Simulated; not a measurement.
**MgSc2S4: S-33 NMR of the central transition**

Cell: a computed structure from the Materials Project (it need not be an observed phase), taken as it stands.

```cif
data_MgSc2S4
_symmetry_space_group_name_H-M 'Fd-3m:1'
_symmetry_Int_Tables_number 227
_cell_length_a 10.6707
_cell_length_b 10.6707
_cell_length_c 10.6707
_cell_angle_alpha 90.000
_cell_angle_beta 90.000
_cell_angle_gamma 90.000
loop_
_atom_site_label
_atom_site_type_symbol
_atom_site_symmetry_multiplicity
_atom_site_Wyckoff_symbol
_atom_site_fract_x
_atom_site_fract_y
_atom_site_fract_z
Mg Mg 8 b 0.0000 0.0000 0.5000
Sc Sc 16 c 0.6250 0.6250 0.1250
S S 32 e 0.3827 0.6173 0.1173
```

One atom of each set is listed; the run and its k-mesh use a cell of 14 atoms with edges of 7.55, 7.55, 7.55 Å.

Computed with an electronic-structure code: DFT, PBE, plane waves and PAW, scalar-relativistic, 420 eV cutoff, Γ-centred 5×5×5 k-points, Fermi–Dirac smearing 0.02 eV.

S-33 has I = 3/2 and Q = -69.40 mb (Pyykkö 2018); at 35.2 T its Larmor frequency is ν₀ = 115.2 MHz. Only the quadrupole interaction is simulated: positions count from each site's isotropic chemical shift, and J coupling is left out, as are shift anisotropy and dipolar coupling, which fast spinning averages.

Simulated pattern of one S site (fast magic-angle spinning, Gaussian broadening 0.2 kHz):

```json
{"offset (kHz)": "-6.010", "height": "0"}
{"offset (kHz)": "-5.773", "height": "4"}
{"offset (kHz)": "-5.536", "height": "6"}
{"offset (kHz)": "-5.298", "height": "6"}
{"offset (kHz)": "-5.061", "height": "6"}
{"offset (kHz)": "-4.824", "height": "6"}
{"offset (kHz)": "-4.587", "height": "7"}
{"offset (kHz)": "-4.350", "height": "7"}
{"offset (kHz)": "-4.113", "height": "7"}
{"offset (kHz)": "-3.876", "height": "10"}
{"offset (kHz)": "-3.639", "height": "76"}
{"offset (kHz)": "-3.401", "height": "74"}
{"offset (kHz)": "-3.164", "height": "53"}
{"offset (kHz)": "-2.927", "height": "46"}
{"offset (kHz)": "-2.690", "height": "44"}
{"offset (kHz)": "-2.453", "height": "43"}
{"offset (kHz)": "-2.216", "height": "43"}
{"offset (kHz)": "-1.979", "height": "44"}
{"offset (kHz)": "-1.742", "height": "47"}
{"offset (kHz)": "-1.504", "height": "53"}
{"offset (kHz)": "-1.267", "height": "64"}
{"offset (kHz)": "-1.030", "height": "100"}
{"offset (kHz)": "-0.793", "height": "82"}
{"offset (kHz)": "-0.556", "height": "2"}
```

Question: Which |C_Q| and η does the pattern imply?

Answer: The pattern spans 4.98 kHz before broadening and its centre of gravity is at -2.32 kHz, which fixes P_Q; the places of the horns and steps fix η. That gives P_Q = 3.27 MHz, |C_Q| = 3.27 MHz and η = 0.00. The sign of C_Q can't be read from the pattern.

An axis of threefold or higher order runs through S, so V_zz lies along it and η is zero.

The run behind this (14 atoms in its input) took 19 s (wall time) on one thread of Arm Neoverse V2. Launch command: `dft run input.yaml --threads 1 --pin off --max-ram 2560MiB --backend cpu --events-out ev --progress --plain --runs-dir out`. The host was shared with other jobs. The program was a development build.
